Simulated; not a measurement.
# MnSe (Fm-3m): settings compared

One crystal, MnSe, is run at these levels: PBE, PBE+D3(BJ); tasks: single point, relaxation of cell and atoms.

All numbers are computed with an electronic-structure code; they aren't measurements. Logs are shortened: lines on timing, memory, paths and dates and some standing lists are left out, and cuts for length are marked.

### Step 1. Starting point

The structure is cubic, space group Fm-3m (No. 225). The conventional cell has a = 5.469 Å, b = 5.469 Å, c = 5.469 Å, α = 90.00°, β = 90.00°, γ = 90.00°. Se (site symmetry m-3m) has 6 Mn at 2.73 Å as nearest neighbours. Mn (site symmetry m-3m) is surrounded by 6 Se at 2.73 Å.

The cell is a database's computed one.

### Step 2. Single point, PBE, collinear spin, ferromagnetic start

input.yaml

```yaml
crystal:
  lattice:
    - [0.0, 2.7342916492, 2.7342916492]
    - [2.7342916492, 0.0, 2.7342916492]
    - [2.7342916492, 2.7342916492, 0.0]
  atoms:
    - { symbol: Se, position: [0.5, 0.5, 0.5] }
    - { symbol: Mn, position: [0.0, 0.0, 0.0], spin: 4.0 }
hamiltonian:
  xc: pbe
  pseudopotentials: { kind: paw }
magnetization:
  spin_polarized: true
kpoints:
  mp_grid: { grid: [8, 8, 8] }
scf:
  occupations: { method: gaussian, width: 0.028 }
output:
  forces: true
  stress: true
  eigenvalues: true
```

Potentials or basis: built-in PAW.

Command:

```
dft run input.yaml --threads 2 --pin off --max-ram 5632MiB --backend cpu --events-out ev --progress --plain --runs-dir out
```

Log:

```text
Warning: RAYON_NUM_THREADS=2 ignored (pool sized by the plan → 2); use --threads N
Engine: dft, aarch64-unknown-linux-gnu
Pseudopotentials: kind: paw
Pseudopotential: Se, paw, valence charge 16, recommended cutoff 420 eV (normal), Se.paw
Pseudopotential: Mn, paw, valence charge 15, recommended cutoff 420 eV (normal), Mn.paw
Functional definition: PBE
  parameter kappa = 0.804
  parameter beta = 0.06672455060314922
  exchange = pbe_x(kappa = kappa, mu = beta*pi^2/3)
  correlation = pbe_c(beta = beta)
Crystal: 2 atoms, lattice volume = 40.885 Å³
Basis set: ecut = 420 eV, 821 PW (Γ), exchange–correlation on 54×54×54 points (8 copies of the dense FFT grid, shifted against one another)
Bands: 22, of which v1, the nominal top of the filled ones, is band 16 counted from 1 (15 counted from 0)
Symmetry: 48 space group operations
Space group: Fm-3m (ITA 225), of the structure as read, at distance tolerance 3.4e-5 Å
Magnetic group: BNS 225.116 (UNI 1618), of the structure as read, at distance tolerance 3.4e-5 Å
k-points: 29 of 512
Non-local potential: Se, projectors of the file, l = 0: 2, l = 1: 2, l = 2: 3, l = 3: 1
Non-local potential: Mn, projectors of the file, l = 0: 3, l = 1: 2, l = 2: 3, l = 3: 1
PAW form: soft (Blöchl's): semilocal exchange-correlation on the pseudo side does not see the compensation charge
PAW one-centre angular grid: Se, 590 points (default); XC on 64 Gauss nodes
PAW one-centre angular grid: Mn, 590 points (default); XC on 64 Gauss nodes
Initial density: superposition of atomic densities (chi_scale 0.1, normalization cell, long waves kept (reshape's long-wave potential 0.00 eV rms))
Starting moments: Σ|m| = 4 μB on 1 of 2 sites
Initial wavefunctions: pseudopotential atomic-orbital guess
Functional: x = pbe(κ = 0.804, μ = 0.2195149727645171), c = pbe(β = 0.06672455060314922)
SCF iter   1: F=—  HF=-9369.272563 eV  |F-HF|=—  |Δ(HF+E_count)|=         —  Δρ=9.69e-2 (↑9.69e-2 ↓5.52e-2)  dr2=1.00e1  dr2_m=1.96e-1  M=4.111 μB ∫|m|=4.115 μB  β_m=0.30  ethr=3.10e-3  ⟨swp⟩=5.0  Hψ=5289  notcnv=0
Mixer restart at iter 1: flushing history
preconditioner: auto → none  [insulator: Δε(μ)=0.041 eV  Ē_g=8.816 eV  σ=0.028 eV  W_gap=0.65  n_scr=14 (ndim 8)  ℏωp=20.9 eV  f_vac=0.000  D(μ)=3.27/eV (n_scr^D=26)  ε∞_Penn≈6.6]
SCF iter   2: F=—  HF=-9368.768835 eV  |F-HF|=—  |Δ(HF+E_count)|=   5.04e-1  Δρ=4.02e-2 (↑1.74e-2 ↓4.02e-2)  dr2=4.21e-1  dr2_m=2.24e-1  M=4.674 μB ∫|m|=4.677 μB  β_m=0.28  ethr=3.10e-3  ⟨swp⟩=3.4  Hψ=3239  notcnv=0  defer=95
SCF iter   3: F=—  HF=-9368.549555 eV  |F-HF|=—  |Δ(HF+E_count)|=   2.19e-1  Δρ=2.42e-2 (↑2.42e-2 ↓2.40e-2)  dr2=5.79e-2  dr2_m=1.92e-1  M=4.672 μB ∫|m|=4.676 μB  β_m=0.29  ethr=1.36e-3  ⟨swp⟩=2.6  Hψ=2213  notcnv=0  defer=92
SCF iter   4: F=—  HF=-9368.537093 eV  |F-HF|=—  |Δ(HF+E_count)|=   1.25e-2  Δρ=8.18e-3 (↑8.18e-3 ↓5.40e-3)  dr2=3.03e-2  dr2_m=1.16e-2  M=4.672 μB ∫|m|=4.676 μB  β_m=0.48  ethr=1.87e-4  ⟨swp⟩=2.4  Hψ=2149  notcnv=0  defer=93
SCF iter   5: F=—  HF=-9368.548945 eV  |F-HF|=—  |Δ(HF+E_count)|=   1.19e-2  Δρ=4.68e-3 (↑2.28e-3 ↓4.68e-3)  dr2=5.34e-3  dr2_m=4.23e-3  M=4.697 μB ∫|m|=4.701 μB  β_m=0.48  ethr=9.79e-5  ⟨swp⟩=2.7  Hψ=1954  notcnv=0  defer=93
SCF iter   6: F=—  HF=-9368.548360 eV  |F-HF|=—  |Δ(HF+E_count)|=   5.85e-4  Δρ=1.81e-3 (↑1.08e-3 ↓1.81e-3)  dr2=6.54e-4  dr2_m=7.48e-4  M=4.699 μB ∫|m|=4.704 μB  β_m=0.74  ethr=1.72e-5  ⟨swp⟩=2.0  Hψ=1778  notcnv=0  defer=93
SCF iter   7: F=—  HF=-9368.548907 eV  |F-HF|=—  |Δ(HF+E_count)|=   5.47e-4  Δρ=5.47e-4 (↑2.48e-4 ↓5.47e-4)  dr2=7.34e-5  dr2_m=5.44e-5  M=4.700 μB ∫|m|=4.705 μB  β_m=0.67  ethr=2.11e-6  ⟨swp⟩=2.1  Hψ=2093  notcnv=0  defer=93
SCF iter   8: F=—  HF=-9368.548887 eV  |F-HF|=—  |Δ(HF+E_count)|=   2.01e-5  Δρ=1.68e-4 (↑7.74e-5 ↓1.68e-4)  dr2=6.01e-6  dr2_m=5.25e-6  M=4.700 μB ∫|m|=4.705 μB  β_m=0.80  ethr=2.37e-7  ⟨swp⟩=2.2  Hψ=1895  notcnv=0  defer=93
SCF iter   9: F=—  HF=-9368.548886 eV  |F-HF|=—  |Δ(HF+E_count)|=   1.11e-6  Δρ=6.79e-5 (↑3.88e-5 ↓6.79e-5)  dr2=8.23e-7  dr2_m=1.02e-6  M=4.700 μB ∫|m|=4.705 μB  β_m=0.90  ethr=1.94e-8  ⟨swp⟩=1.6  Hψ=1434  notcnv=0  defer=93
SCF iter  10: F=—  HF=-9368.548886 eV  |F-HF|=—  |Δ(HF+E_count)|=   1.19e-7  Δρ=4.43e-6 (↑2.54e-6 ↓4.43e-6)  dr2=4.03e-9  dr2_m=4.25e-9  M=4.700 μB ∫|m|=4.705 μB  β_m=0.94  ethr=2.65e-9  ⟨swp⟩=2.0  Hψ=1565  notcnv=0  defer=93
SCF iter  11: F=-9368.548886 eV  HF=-9368.548886 eV  |F-HF|=2.91e-11  |Δ(HF+E_count)|=  1.67e-10  Δρ=3.06e-7 (↑1.25e-7 ↓3.06e-7)  dr2=4.46e-11  dr2_m=1.13e-11  M=4.700 μB ∫|m|=4.705 μB  ethr=1.30e-11  ⟨swp⟩=4.9  Hψ=4837  notcnv=0
SCF 1 converged in 11 iterations: F = -9368.548886 eV  dr2 = 4.46e-11
SCF converged after 11 iterations
Magnetization: 4.7001 μB (17.8500 up, 13.1500 down)
Absolute magnetization: 4.7003 μB (∫|ρ↑−ρ↓|, with the PAW one-centre terms)
Spin contamination: 0.0393 ħ² per cell (⟨S²⟩ above its minimum at these occupations)
Per-site moments (μB) at R_I (Å): [(0.10277721170963382, 1.127895305295), (4.275692488864432, 1.127895305295)]
Free energy (F): -9368.548886 eV
Harris-Foulkes:  -9368.548886 eV  (|F-HF|=2.91e-11)
Internal energy: -9368.548478 eV  (E = F + TS)
E sigma→0 (E₀):  -9368.548682 eV
Entropy (-TS):   -0.000408 eV (-0.204 meV/atom)
Fermi energy:    11.012123 eV
--- Per-component energies (eV) ---
  E_band       = -655.251213
  E_kinetic    = 417.370593
  E_local      = -4435.425339  (includes V_loc(G=0)·N_el)
  E_nonlocal   = -342.998719
  E_hartree    = 2018.245342
  E_xc         = -214.811502
  E_vxc        = -239.570292  (∫ρ·V_xc dr)
  E_paw        = -3218.786287  (= ΣΔE_a)
  E_vpaw       = -91.117855  (= ΣTr[D̂ρ^β])
  E_aug_tail   = -0.000604  (compensation charges beyond the density's cutoff)
  E_ewald      = -3592.141964
  E_smearing   = -0.000408  (= −TS)
  E_closure    = 0.000000  (closes the sum)
  Σ components = -9368.548886   (vs F -9368.548886, Δ=0.00e0)
--- Forces (eV/Å), atoms counted from 1 ---
  atom   1  Se     0.00000000    -0.00000000     0.00000000
  atom   2  Mn    -0.00000000    -0.00000000    -0.00000000
  max |Σ_I F_I| component: 2.08e-29 eV/Å
--- Stress (GPa, compression-positive) ---
       -2.594718      -0.000000      -0.000000
        0.000000      -2.594718       0.000000
        0.000000       0.000000      -2.594718
  P = ⅓ Tr σ = -2.5947 GPa (-25.947 kbar)
--- Band table (eV; the first three rows and the last of 58) ---
  k-point 0 ↑: bands = ["-71.1190", "-39.8700", "-39.8700", "-39.8700", "-37.0134", "-37.0134", "-37.0072", "-37.0072", "-37.0072", "-3.5258", "7.4906", "7.4906", "7.4906", "7.5766", "7.5766", "9.4441", "9.4441", "9.4441", "11.8478", "19.1649", "19.1649", "19.1649"]
  k-point 1 ↑: bands = ["-71.1190", "-39.8706", "-39.8702", "-39.8702", "-37.0133", "-37.0133", "-37.0072", "-37.0072", "-37.0072", "-3.3908", "7.2187", "7.2740", "7.2740", "7.5566", "7.5566", "8.5428", "9.7924", "9.7924", "12.9635", "17.9658", "18.8917", "18.8917"]
  k-point 2 ↑: bands = ["-71.1189", "-39.8721", "-39.8706", "-39.8706", "-37.0130", "-37.0130", "-37.0071", "-37.0071", "-37.0071", "-3.0294", "5.9787", "6.7895", "6.7895", "7.6845", "7.6845", "8.1261", "10.4431", "10.4431", "13.9455", "17.4931", "17.4931", "17.4954"]
  k-point 28 ↓: bands = ["-66.5120", "-36.9912", "-36.9906", "-36.9864", "-36.9864", "-36.9860", "-35.3508", "-35.3508", "-35.3485", "-2.0277", "6.4647", "6.4647", "7.0321", "11.8038", "11.8038", "11.8681", "12.1288", "12.1947", "16.1556", "17.8127", "18.5807", "18.5807"]
```

Run time: 2.7 s. Hardware: 2 threads of Arm Neoverse V1, shared host; peak memory 0.34 GiB.

Results:

```
Free energy            : -9368.5489 eV
Pressure               : -2.6 GPa
Band gap on the k mesh : none (metal or under the smearing width)
Net moment             : 4.70 μB per cell
Absolute moment        : 4.70 μB per cell
Site moments           : Se +0.10; Mn +4.28 μB
```

Caveat: a cell with one magnetic atom can't hold antiferromagnetic order, which such compounds often take; semilocal functionals often make such compounds metallic where correlation or magnetic order opens a gap, which also shifts bond lengths. With open d or f shells a metallic result of PBE can be an artefact of self-interaction; +U or a hybrid may open a gap.

### Step 3. Relaxation of cell and atoms, PBE+D3(BJ), collinear spin, ferromagnetic start

input.yaml: that of step 2 with these lines changed.

```diff
@@ -11,2 +11,3 @@
   pseudopotentials: { kind: paw }
+  dispersion: d3bj
 magnetization:
@@ -16,3 +17,3 @@
 scf:
-  occupations: { method: gaussian, width: 0.028 }
+  occupations: { method: fermi_dirac, width: 0.05 }
 output:
@@ -20,2 +21,5 @@
   stress: true
-  eigenvalues: true
+relax:
+  f_tol: 0.01
+  max_steps: 40
+  cell: { stress_tol: 0.05 }
```

Potentials or basis: built-in PAW.

Command:

```
dft run input.yaml --threads 2 --pin off --max-ram 5632MiB --backend cpu --events-out ev --progress --plain --runs-dir out
```

Log:

```text
Warning: RAYON_NUM_THREADS=2 ignored (pool sized by the plan → 2); use --threads N
[... 9 set-up lines as earlier in the session ...]
Crystal: 2 atoms, lattice volume = 40.885 Å³
Basis set: ecut = 420 eV, 821 PW (Γ), exchange–correlation on 54×54×54 points (8 copies of the dense FFT grid, shifted against one another)
Bands: 22, of which v1, the nominal top of the filled ones, is band 16 counted from 1 (15 counted from 0)
[... 2 set-up lines as earlier in the session ...]
Magnetic group: BNS 225.116 (UNI 1618), of the structure as read, at distance tolerance 3.4e-5 Å
k-points: 29 of 512
[... 4 set-up lines as earlier in the session ...]
[... 86 lines left out ...]
  E_nonlocal   = -343.763687
  E_hartree    = 1941.394571
  E_xc         = -216.258351
  E_vxc        = -241.536606  (∫ρ·V_xc dr)
  E_paw        = -3218.114281  (= ΣΔE_a)
  E_vpaw       = -89.947492  (= ΣTr[D̂ρ^β])
  E_aug_tail   = -0.000669  (compensation charges beyond the density's cutoff)
  E_ewald      = -3714.222122
  E_disp       = -0.930797  (pairwise vdW)
  E_smearing   = -0.007658  (= −TS)
  E_closure    = -0.000000  (closes the sum)
  Σ components = -9369.468973   (vs F -9369.468973, Δ=0.00e0)
--- Forces (eV/Å), atoms counted from 1 ---
  atom   1  Se     0.00000000    -0.00000000    -0.00000000
  atom   2  Mn    -0.00000000     0.00000000     0.00000000
  max |Σ_I F_I| component: 9.86e-30 eV/Å
--- Stress (GPa, compression-positive) ---
        0.007021       0.000000      -0.000000
        0.000000       0.007021       0.000000
       -0.000000       0.000000       0.007021
  P = ⅓ Tr σ = 0.0070 GPa (0.070 kbar)
--- Relaxed structure (3 steps of the walk, 3 accepted, 1 SCFs on fresh bases) ---
  F+E_penalty+E_count = -9369.46897299 eV   max|allowed force component| = 6.640e-30 eV/Å   (the final SCF, on the basis selected at the relaxed cell)
  cell:  # Å, volume = 36.9846 Å³
    - [2.5476860164478006e-35, 2.644420137279396, 2.644420137279396]
    - [2.644420137279396, 1.2738430082238975e-34, 2.644420137279396]
    - [2.644420137279396, 2.644420137279396, -2.038148813158236e-34]
  atoms:
    - { symbol: Se, position: [0.5, 0.5, 0.5] }
    - { symbol: Mn, position: [-2.934839852858052e-36, -5.869679705942986e-36, -3.5218078235286895e-35] }
```

Run time: 8.3 s. Hardware: 2 threads of Arm Neoverse V1, shared host; peak memory 0.36 GiB.

What came out:

```yaml
Free_energy: -9369.4690 eV
Relaxed_volume: 18.49 Å³/atom
Relaxed_cell: a = 3.740 Å, b = 3.740 Å, c = 3.740 Å, α = 60.00°, β = 60.00°, γ = 60.00°
Space_group_after_relaxing_to_0.05_Å: Fm-3m (No. 225)
Energy_gained_by_relaxing: 37.9 meV/atom
Ionic_steps: 4
Pressure_after_relaxing: 0.0 GPa
Net_moment: 4.57 μB per cell
Absolute_moment: 4.57 μB per cell
Site_moments: Se +0.11; Mn +4.12 μB
```

Step by step:
```tsv
step	energy change (eV)	largest force (eV/Å)	volume (Å³)
1	0.0000	0.0000	40.89
2	-0.0751	0.0000	36.38
3	-0.0768	0.0000	36.98
4	-0.0758	0.0000	36.98
```

Final structure:
```
Se Mn
1.0
     0.00000    2.64442    2.64442
     2.64442    0.00000    2.64442
     2.64442    2.64442    0.00000
Se Mn
1 1
Direct
  0.50000 0.50000 0.50000
  0.00000 0.00000 0.00000
```

Caveat: the plane-wave basis is chosen anew once the cell has moved, so the energies of steps on either side of that aren't comparable; a cell with one magnetic atom can't hold antiferromagnetic order, which such compounds often take.
